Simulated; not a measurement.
The system is TiSi.

```xyz
2
Lattice="1.8162 -2.1176 0.0000 1.8162 2.1176 0.0000 0.0000 0.0000 3.8039" Properties=species:S:1:pos:R:3 pbc="T T T"
Ti    1.8162    0.0000    0.0000
Si    0.0000    0.0000    1.9020
```

The cell comes from a database or a generator and needn't be the stable form of this composition.

* Program: an electronic-structure code
* Task: single point
* Functional: PBE
* Potentials or basis: all-electron LAPW, scalar-relativistic
* Cutoff: 240 eV (chosen from the basis error)
* Basis error allowed: 0.001 eV/atom
* k mesh: 10 × 10 × 7
* Occupations: fermi-dirac, width 0.05 eV
* Spin: no spin polarisation

On this cell: pressure 0.0 GPa; largest force under 0.003 eV/Å; band gap on the k mesh none (metal or under the smearing width).

The same run follows on a disturbed copy (atoms moved at random, drawn with an rms of 0.05 Å):

```xyz
2
Lattice="1.8162 -2.1176 0.0000 1.8162 2.1176 0.0000 0.0000 0.0000 3.8039" Properties=species:S:1:pos:R:3 pbc="T T T"
Ti    1.8313    0.0195   -0.0248
Si    0.0205   -0.0064    1.8620
```

Q: What does the disturbed cell give?

A: The energy (extrapolated to zero smearing) moves by +0.7 meV/atom; pressure 0.1 GPa; largest force 0.135 eV/Å; band gap on the k mesh none (metal or under the smearing width).

Forces in eV/Å, atoms in the order of the input:
```
Ti   0.033 -0.026 -0.128
Si  -0.033  0.026  0.128
```

Stress tensor (GPa, compression positive):
```
-0.30  0.00 -0.01
 0.00 -0.05  0.03
-0.01  0.03  0.57
```

Run times: of two timed runs behind this (PBE single point; inputs of 2 atoms), the shorter took 15 s of wall time and the longer 71 s, on one thread of Intel Xeon at 2.7 GHz. Launch command: `dft run input.yaml --threads 1 --pin off --max-ram 3072MiB --backend cpu --events-out ev --progress --plain --runs-dir out`. The hosts were shared, so the times are rough. The program was a development build.
